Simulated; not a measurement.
Convergence test, GeSe2

These are results of DFT PBE, scalar-relativistic, plane waves, PAW, not measurements.

```
CELL_PARAMETERS angstrom
-3.03515 2.90986 4.81851
2.98347 -2.94915 4.81082
3.05177 2.96576 -4.84288
ATOMIC_POSITIONS crystal
Ge 0.74658 0.24731 0.49337
Ge 0.99660 0.99435 0.98865
Se 0.64491 0.62896 0.51159
Se 0.36693 0.89677 0.00472
Se 0.86838 0.35263 0.98152
Se 0.13642 0.12904 0.50624
```

```json
{
  "plane-wave cutoff": "420 eV",
  "occupation rule": "Gaussian smearing, 0.02 eV",
  "spin treatment": "unpolarised"
}
```

The atoms are held and the k-point mesh is swept. Energies are extrapolated to zero smearing and count from the reference run, 6×6×6. The cell was strained and its atoms displaced at random, so that forces don't vanish. The meshes are Γ-centred. Pressure is positive in compression.

Times are rough; the reference took 87 s on 1 thread of Intel(R) Xeon(R) Platinum 8259CL CPU @ 2.50GHz (Skylake/Cascade Lake), with other jobs on the host, peak memory 0.94 GiB.

Task: Tried: 1×1×1, 2×2×2, 4×4×4, 4×4×6, 6×6×6. From which k-point mesh on does the energy per atom stay within 100, 10 and 1 meV of the reference?

Result: 1×1×1 for 100 meV, 4×4×4 for 10 meV, 4×4×4 for 1 meV. The reference itself isn't shown to be converged. At 4×4×4, where the energy is within 10 meV, force components already agree to within 0.003 eV/Å, where the largest force is 1.387 eV/Å.

```csv
mesh,ΔE (meV/atom),P (GPa),largest change of a force component (eV/Å),gap on mesh (eV),irreducible points,wall time (s)
1×1×1,-27.9,0.83,0.469,1.600,1,1.9
2×2×2,18.5,1.59,0.115,1.376,8,7
4×4×4,0.22,1.45,0.003,1.385,36,23
4×4×6,0.10,1.45,0.001,1.385,52,38
6×6×6,0.00,1.45,0.000,1.385,112,87
```

This form isn't the usual stable structure of the compound.